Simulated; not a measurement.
Gradients around a point defect in ZnS with Cd replacing Zn

Defect: Cd replacing Zn, neutral cell, 24 atoms; a supercell of ZnS (space group P6_3mc) built from an entry of the Crystallography Open Database (COD), with the ions relaxed around the defect (PBE).

Space group P31m (No. 157); a = 6.6211, c = 12.5200 Å, γ = 120.00°.

```
site  Wyckoff  site symmetry       x       y       z
  Cd       1a            3.m  0.0000  0.0000  0.9995
 Zn2       2b            3..  0.3333  0.6667  0.0013
 Zn4       1a            3.m  0.0000  0.0000  0.5009
 Zn5       2b            3..  0.3333  0.6667  0.4995
 Zn7       3c            ..m  0.3368  0.3368  0.2528
Zn10       3c            ..m  0.3364  0.0000  0.7469
 S13       1a            3.m  0.0000  0.0000  0.1991
 S14       2b            3..  0.3333  0.6667  0.1879
 S16       1a            3.m  0.0000  0.0000  0.6883
 S17       2b            3..  0.3333  0.6667  0.6848
 S19       3c            ..m  0.3338  0.3338  0.4392
 S22       3c            ..m  0.3546  0.0000  0.9327
```

One atom of each set is listed.

Method: Kohn–Sham DFT, PBE, plane waves and PAW, scalar-relativistic, 420 eV cutoff, Γ-centred 3×3×2 k-points, Fermi–Dirac smearing 0.01 eV.

C_Q = eQV_zz/h, which is 24.18 MHz for Q = 1 b and V_zz = 10²¹ V/m²; η = (V_xx − V_yy)/V_zz.

Moments used: Q(33S) = -69.40 mb; Q(67Zn) = 122.0 mb. A dash for C_Q marks nuclei without such a moment.

The last gradient column comes from a run on the pure host: its own cell of 8 atoms at the same lattice, PBE, 10×10×3 k-points, ions relaxed with PBE. Small differences can come from the two k-meshes.

(1) List the sites by distance from the defect with their parameters.

Answers

(1) The run is not spin-polarised.

```json
{"site": "Cd", "atoms alike": "1", "distance (Å)": "0.00", "V_zz (10²¹ V/m²)": "0.46", "η": "0.00", "C_Q (MHz)": "–", "V_zz (η) in the pure host": "Zn 0.15 (0.00)"}
{"site": "S22", "atoms alike": "3", "distance (Å)": "2.49", "V_zz (10²¹ V/m²)": "1.41", "η": "0.30", "C_Q (MHz)": "-2.37", "V_zz (η) in the pure host": "0.18 (0.00)"}
{"site": "S13", "atoms alike": "1", "distance (Å)": "2.50", "V_zz (10²¹ V/m²)": "-0.95", "η": "0.00", "C_Q (MHz)": "1.59", "V_zz (η) in the pure host": "0.11 (0.00)"}
{"site": "Zn2", "atoms alike": "2", "distance (Å)": "3.82", "V_zz (10²¹ V/m²)": "0.36", "η": "0.00", "C_Q (MHz)": "1.08", "V_zz (η) in the pure host": "0.15 (0.00)"}
{"site": "Zn10", "atoms alike": "3", "distance (Å)": "3.87", "V_zz (10²¹ V/m²)": "0.36", "η": "0.15", "C_Q (MHz)": "1.08", "V_zz (η) in the pure host": "-0.007 (0.00)"}
{"site": "Zn7", "atoms alike": "3", "distance (Å)": "3.88", "V_zz (10²¹ V/m²)": "-0.52", "η": "0.40", "C_Q (MHz)": "-1.55", "V_zz (η) in the pure host": "-0.007 (0.00)"}
{"site": "S16", "atoms alike": "1", "distance (Å)": "3.90", "V_zz (10²¹ V/m²)": "-0.046", "η": "0.00", "C_Q (MHz)": "0.078", "V_zz (η) in the pure host": "0.11 (0.00)"}
{"site": "S14", "atoms alike": "2", "distance (Å)": "4.49", "V_zz (10²¹ V/m²)": "0.37", "η": "0.00", "C_Q (MHz)": "-0.628", "V_zz (η) in the pure host": "0.11 (0.00)"}
{"site": "S17", "atoms alike": "2", "distance (Å)": "5.49", "V_zz (10²¹ V/m²)": "-0.30", "η": "0.00", "C_Q (MHz)": "0.500", "V_zz (η) in the pure host": "0.11 (0.00)"}
{"site": "S19", "atoms alike": "3", "distance (Å)": "5.93", "V_zz (10²¹ V/m²)": "-0.56", "η": "0.75", "C_Q (MHz)": "0.938", "V_zz (η) in the pure host": "0.18 (0.00)"}
{"site": "Zn4", "atoms alike": "1", "distance (Å)": "6.24", "V_zz (10²¹ V/m²)": "0.13", "η": "0.00", "C_Q (MHz)": "0.392", "V_zz (η) in the pure host": "0.15 (0.00)"}
{"site": "Zn5", "atoms alike": "2", "distance (Å)": "7.33", "V_zz (10²¹ V/m²)": "-0.092", "η": "0.00", "C_Q (MHz)": "-0.272", "V_zz (η) in the pure host": "0.15 (0.00)"}
```

Against the pure host, among the host's own atoms, the gradient tensor moves most on S22 at 2.49 Å, by 1.25 along its most changed direction (V_zz from 0.18 to 1.41); on Zn5, the farthest listed (7.33 Å), it moves by 0.24. On S13, S17 and Zn5 the defect's part outweighs the host's, and V_zz turns sign along the same axis.

The impurity has 4 S at 2.49–2.50 Å.

The defect repeats with the cell of 24 atoms, so it feels its images. Zn2, S14, S17, Zn4 and Zn5 lie about as near to a second image as to the first, so V_zz and η there (zeros too) aren't those beside a lone defect. The relaxation keeps the site symmetry 3m of the start, so the impurity can move only along its axis; a start off the site could end lower. Without spin–orbit coupling (the program notes it for Cd) the gradients can shift by some per cent, and by up to a factor of two, as the program warns.

Run times: of two timed runs behind this (inputs of 8 to 24 atoms), the shorter took 65 s of wall time and the longer 80 s, on one thread of Arm Neoverse N1 or Intel Xeon 6975P-C (Granite Rapids). Launch command: `dft run input.yaml --threads 1 --pin off --max-ram 3072MiB --backend cpu --events-out ev --progress --plain --runs-dir out`. The machines were shared, and the program was a development build.
